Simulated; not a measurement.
## Zn under changes of volume

One of the cells (15.330 Å³/atom); the others are scaled copies at fixed shape and fractional positions:

```
Zn
1.0
     2.67000    0.00000    0.00000
    -1.33500    2.31229    0.00000
     0.00000    0.00000    4.96600
Zn
2
Direct
  0.66667 0.33333 0.75000
  0.33333 0.66667 0.25000
```

- Program: an electronic-structure code
- Functional: r2SCAN
- Potentials or basis: all-electron LAPW, scalar-relativistic
- Cutoff: 264 eV (chosen from the basis error)
- Basis error allowed: 0.001 eV/atom
- k mesh: 11 × 11 × 6
- Occupations: fermi-dirac, width 0.05 eV
- Spin: no spin polarisation

```csv
volume (Å³/atom),energy over the lowest point (meV/atom),pressure (GPa)
14.410,0.00,0.1
14.716,1.53,-1.7
15.023,6.33,-3.3
15.330,14.03,-4.7
15.636,24.22,-5.9
15.943,36.63,-7.0
16.249,?,?
```

Q: What does the run at 16.249 Å³/atom give?

A: Energy over the lowest point 50.99 meV/atom; pressure -8.0 GPa.

Worked out: A Birch-Murnaghan fit of order 3 (a polynomial in V^(-2/3)) to the other rows has its minimum at 14.43 Å³/atom with B0 = V·E''(V) = 91 GPa and B' = 5.2 at fixed shape and positions, which overstates the stiffness. It gives 50.93 meV/atom at 16.249 Å³/atom, against the run's 50.99, and -dE/dV = -7.9 GPa, against -8.0.

Energies are extrapolated to zero smearing.

Cost: 7 timed runs behind this (r2SCAN single point; inputs of 2 atoms) took 28 to 37 s of wall time each (median 29 s), on one thread of Intel Xeon at 2.5 GHz (Skylake/Cascade Lake). Launch command: `dft run input.yaml --threads 1 --pin off --max-ram 3072MiB --backend cpu --events-out ev --progress --plain --runs-dir out`. The hosts were shared with other jobs. The program was a development build.
